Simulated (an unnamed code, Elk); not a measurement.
# AlAs: Kohn–Sham core eigenvalues

```
Al As
1.0
     0.00000    2.83040    2.83040
     2.83040    0.00000    2.83040
     2.83040    2.83040    0.00000
Al As
1 1
Cartesian
  0.0000 0.0000 0.0000
  4.2456 4.2456 4.2456
```

Atom numbers follow the list: Al1, As2.

The conventional cell has a = 5.661 Å, b = 5.661 Å, c = 5.661 Å, α = 90.00°, β = 90.00°, γ = 90.00°. Al (atom 1) is surrounded by 4 As at 2.45 Å. Around As (atom 2) lie 4 Al at 2.45 Å.

The cell is COD entry 1540257, as deposited and not checked against the literature; nothing was relaxed.

Computed with Elk 11.2.3 with local patches, DFT, PBE, all-electron APW+lo, Dirac cores, scalar-relativistic bands.

The runs use a Γ-centred 9×9×9 k mesh, Fermi–Dirac smearing of 0.0544 eV, R·Kmax = 8 on the mean sphere radius, lmax = 10, no spin polarisation; local orbitals for empty d or f shells were added to the species files; the unnamed code's LAPW agrees with Elk's plain run of this crystal within 0.15 eV in the gap (where the two part, Elk's levels and gaps are left out).

Levels are Kohn–Sham eigenvalues in eV below the valence-band top. Cores are solved by the Dirac equation on point nuclei, without Breit or QED terms; the bands are scalar-relativistic. These are initial-state values: measured binding energies are usually larger (except deep s levels of the heaviest atoms), while splittings and shifts carry over better.

Al1 (sphere radius 2.03 bohr, 10.93 e inside): 1s 1505.65, 2s 102.87
As2 (sphere radius 2.22 bohr, 31.14 e inside): 1s 11709.5, 2s 1479.81, 2p1/2 1321.39, 2p3/2 1284.83, 3s 183.94, 3p1/2 130.73, 3p3/2 125.71

**Question.** What are the spin–orbit splittings of the core shells of As2?

**Answer.** 2p 36.6 eV, 3p 5.0 eV.

Shifts from these values (positive: deeper below the valence-band top) under changes of the run:

```
               change  Al1 1s (eV)  Al1 2s (eV)  As2 1s (eV)  As2 3p3/2 (eV)
volume scaled by 0.94        -0.16        -0.10        -0.04            0.00
volume scaled by 0.98        -0.05        -0.03        -0.01            0.00
volume scaled by 1.01        +0.03        +0.02        +0.01            0.00
volume scaled by 1.04        +0.10        +0.07        +0.03           +0.01
volume scaled by 0.96        -0.10        -0.07        -0.03            0.00
volume scaled by 0.99        -0.03        -0.02        -0.01            0.00
volume scaled by 1.02        +0.05        +0.04        +0.01            0.00
volume scaled by 1.06        +0.15        +0.10        +0.04           +0.01
```

Wall-clock times with 2 atoms in the input: unnamed code, 16 s on one thread (processor not recorded). Some hosts were shared, so the times are rough. The unnamed code was a development build.
